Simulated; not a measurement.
input.yaml

```yaml
crystal:
  lattice:
    - [13.9, 0.0, 0.0]
    - [0.0, 13.1, 0.0]
    - [0.0, 0.0, 5.2933196408]
  atoms:
    - { symbol: Zn, position: [0.3230487566, 0.4277321329, 0.4999697864], spin: 0.3 }
    - { symbol: Zn, position: [0.5589837478, 0.4277321329, 0.4999697864], spin: 0.3 }
    - { symbol: Zn, position: [0.4410162522, 0.6445357341, 0.4999697864], spin: 0.3 }
    - { symbol: Zn, position: [0.4410162522, 0.3554642659, 0.9999697864], spin: 0.3 }
    - { symbol: Zn, position: [0.6769512434, 0.3554642659, 0.9999697864], spin: 0.3 }
    - { symbol: Zn, position: [0.5589837478, 0.5722678671, 0.9999697864], spin: 0.3 }
    - { symbol: O, position: [0.4410162522, 0.3554642659, 0.3790402136], spin: 0.3 }
    - { symbol: O, position: [0.6769512434, 0.3554642659, 0.3790402136], spin: 0.3 }
    - { symbol: O, position: [0.5589837478, 0.5722678671, 0.3790402136], spin: 0.3 }
    - { symbol: O, position: [0.3230487566, 0.4277321329, 0.8790402136], spin: 0.3 }
    - { symbol: O, position: [0.5589837478, 0.4277321329, 0.8790402136], spin: 0.3 }
    - { symbol: O, position: [0.4410162522, 0.6445357341, 0.8790402136], spin: 0.3 }
basis:
  ecutwfc: 420
kpoints:
  mp_grid: { grid: [1, 1, 6] }
hamiltonian:
  xc: pbe
scf:
  occupations: { method: gaussian, width: 0.05 }
output:
  forces: true
  stress: true
  eigenvalues: true
  populations: true
  write_density: true
  write_potential: true
  elf: true
  volumetric_format: npy
magnetization:
  spin_polarized: true
relax:
  adjacent_minimum: "off"
  f_tol: 0.02
  max_steps: 45
  cell: { fix: [a, b, alpha, beta, gamma], stress_tol: 0.03 }
```

Command:
```bash
dft run input.yaml --threads 4 --pin off --max-ram 12288MiB --backend cpu --events-out ev --progress --plain --runs-dir out
```

All numbers below come from DFT PBE, scalar-relativistic, plane waves, PAW.

Part of what the program printed, abridged (final results; tables in files aren't shown):

```
Step failed. What follows is not a result of the run: it is the report of the last solve that finished, which converged after 15 SCF iterations.
Magnetization: 0.0000 μB (54.0000 up, 54.0000 down)
Absolute magnetization: 0.0000 μB (∫|ρ↑−ρ↓|, with the PAW one-centre terms)
Spin contamination: 0.0000 ħ² per cell (⟨S²⟩ above its minimum at these occupations)
Per-site moments (μB) at R_I (Å): [(3.12152748e-8, 0.75570792), (1.81057146e-8, 0.74712288), (4.14035459e-8, 0.72197391), (3.01321571e-8, 0.75744717), (3.21351368e-8, 0.72524453), (1.86371318e-8, 0.74838586), (7.06274426e-7, 0.75744717), (-2.68941698e-7, 0.72524453), (3.42899391e-7, 0.72971472), (3.04858725e-7, 0.75570792), (7.52749211e-7, 0.73300067), (3.58270091e-7, 0.72197391)]
Free energy (F): -23315.121097 eV
Harris-Foulkes:  -23315.121097 eV  (|F-HF|=1.46e-11)
Internal energy: -23315.121097 eV  (E = F + TS)
E sigma→0 (E₀):  -23315.121097 eV
Fermi energy:    -3.277109 eV
--- Per-component energies (eV) ---
  E_band       = -1063.487263
  E_kinetic    = 1824.101880
  E_local      = -45447.826881  (includes V_loc(G=0)·N_el)
  E_nonlocal   = 3975.493663
  E_hartree    = 21020.323368
  E_xc         = -1258.265697
  E_vxc        = -865.830534  (∫ρ·V_xc dr)
  E_paw        = -11912.414854  (= ΣΔE_a)
  E_vpaw       = -2590.093448  (= ΣTr[D̂ρ^β])
  E_aug_tail   = 0.021023  (compensation charges beyond the density's cutoff)
  E_ewald      = 8483.446400
  E_smearing   =  0.000000  (= −TS)
--- Forces (eV/Å), atoms counted from 1 ---
  atom   1  Zn     0.12083129     0.03586258     0.02772124
  atom   2  Zn    -0.03289156     0.11356642    -0.02977776
  atom   3  Zn    -0.03142843     0.02044601     0.09116760
  atom   4  Zn    -0.02216120    -0.00168098    -0.06966187
  atom   5  Zn     0.05741308    -0.11594486     0.00014089
  atom   6  Zn    -0.03156982    -0.02104354     0.05024786
  atom   7  O      0.08344339     0.04510535     0.03769641
  atom   8  O     -0.08271956    -0.01098782    -0.09494385
  atom   9  O     -0.05283667    -0.01143095    -0.05801461
  atom  10  O      0.13105653    -0.00934264    -0.01223887
  atom  11  O     -0.12070130    -0.08791254     0.03538151
  atom  12  O     -0.01843452     0.04336300     0.02227015
--- Stress (GPa, compression-positive) ---
       -0.293020      -0.043530      -0.045889
       -0.043530      -0.183334       0.063930
       -0.045889       0.063930      -0.173642
  P = ⅓ Tr σ = -0.2167 GPa (-2.167 kbar)
--- Band table (eV; the first three rows and the last of 8) ---
  k-point 0 ↑: bands = ["-21.8856", "-21.6650", "-21.3932", "-21.1940", "-20.7447", "-20.7138", "-11.4101", "-11.2364", "-10.8463", "-10.4078", "-10.3786", "-10.2871", "-10.1287", "-10.1131", "-10.0956", "-9.8874", "-9.8858", "-9.8710", "-9.8562", "-9.6879", "-9.6567", "-9.6233", "-9.5563", "-9.5381", "-9.4435", "-9.4359", "-9.3665", "-9.3261", "-9.3005", "-9.2795", "-9.2473", "-9.2294", "-9.2155", "-9.1959", "-9.1453", "-9.0657", "-7.8929", "-7.7208", "-7.5159", "-7.1168", "-7.0283", "-6.8950", "-6.6509", "-6.2236", "-6.1579", "-6.0670", "-5.9110", "-5.8099", "-5.3853", "-5.2950", "-4.9124", "-4.7757", "-4.5748", "-4.4952", "-2.0590", "-0.8613", "-0.2893", "0.2250", "0.5926", "1.0739", "1.1 ...
  k-point 1 ↑: bands = ["-21.8585", "-21.6579", "-21.3808", "-21.2194", "-20.7599", "-20.7323", "-11.3208", "-11.1673", "-10.7831", "-10.3813", "-10.3590", "-10.2584", "-10.1154", "-10.0984", "-10.0757", "-9.8921", "-9.8879", "-9.8718", "-9.8572", "-9.7726", "-9.6752", "-9.6700", "-9.6208", "-9.5856", "-9.5562", "-9.5180", "-9.3845", "-9.3373", "-9.3170", "-9.2800", "-9.2500", "-9.2342", "-9.2248", "-9.1898", "-9.1043", "-9.0760", "-7.8980", "-7.7591", "-7.5474", "-7.2557", "-6.8569", "-6.7658", "-6.5676", "-6.3904", "-6.1226", "-5.9382", "-5.8759", "-5.7840", "-5.3562", "-5.2500", "-4.9440", "-4.8785", "-4.5605", "-4.5138", "-1.8462", "-0.7192", "-0.1865", "0.2662", "0.6411", "0.9748", "1.2 ...
  k-point 2 ↑: bands = ["-21.7883", "-21.6558", "-21.3522", "-21.2741", "-20.7922", "-20.7710", "-11.0926", "-10.9999", "-10.6191", "-10.3190", "-10.3102", "-10.1920", "-10.1174", "-10.0723", "-10.0682", "-10.0350", "-9.9049", "-9.8895", "-9.8697", "-9.8603", "-9.8020", "-9.7654", "-9.7089", "-9.6726", "-9.6361", "-9.5926", "-9.4984", "-9.4066", "-9.3544", "-9.3122", "-9.2757", "-9.2287", "-9.2064", "-9.1899", "-9.1252", "-9.0636", "-7.8572", "-7.7615", "-7.5607", "-7.4429", "-6.7529", "-6.7033", "-6.4147", "-6.3191", "-6.0980", "-5.8448", "-5.7606", "-5.6689", "-5.3928", "-5.2437", "-5.0030", "-4.9061", "-4.6416", "-4.5537", "-1.2814", "-0.3251", "0.0915", "0.2018", "0.6455", "0.7579", "1.2 ...
  k-point 3 ↓: bands = ["-21.7234", "-21.6831", "-21.3267", "-21.3118", "-20.8092", "-20.7918", "-10.9129", "-10.8957", "-10.4381", "-10.3739", "-10.2756", "-10.2606", "-10.1560", "-10.1209", "-10.0783", "-10.0297", "-9.9240", "-9.8916", "-9.8762", "-9.8678", "-9.8616", "-9.8520", "-9.7492", "-9.6859", "-9.6554", "-9.6124", "-9.5477", "-9.4720", "-9.3712", "-9.3346", "-9.2886", "-9.2392", "-9.1998", "-9.1916", "-9.1074", "-9.0887", "-7.7685", "-7.7280", "-7.5876", "-7.5682", "-6.7758", "-6.7292", "-6.3023", "-6.2043", "-5.9371", "-5.8756", "-5.7362", "-5.6835", "-5.3987", "-5.3045", "-4.9433", "-4.8772", "-4.7186", "-4.6047", "-0.5835", "-0.4794", "0.2106", "0.2441", "0.6546", "0.7379", "0.8 ...
End of that report.
Error: variable-cell relaxation did not converge after 45 steps: max|allowed force component| = 1.31e-1 eV/Å (threshold 2.0e-2), largest principal stress residual = 8.65e-2 GPa on the free part of the cell (threshold 3.0e-2). Raise `relax.max_steps` over both its present limit and 45, loosen the thresholds, or start from a cell closer to the target (`relax.cell.p_target` or `relax.cell.sigma_target`). Where this run's directory can be resumed (`checkpoint.write`), a resume goes on for up to `relax.max_steps` more
```

The calculation stopped without meeting its thresholds.

The run took 23 min on 4 threads of Arm Neoverse V1, on a shared host, peak memory 1.8 GiB.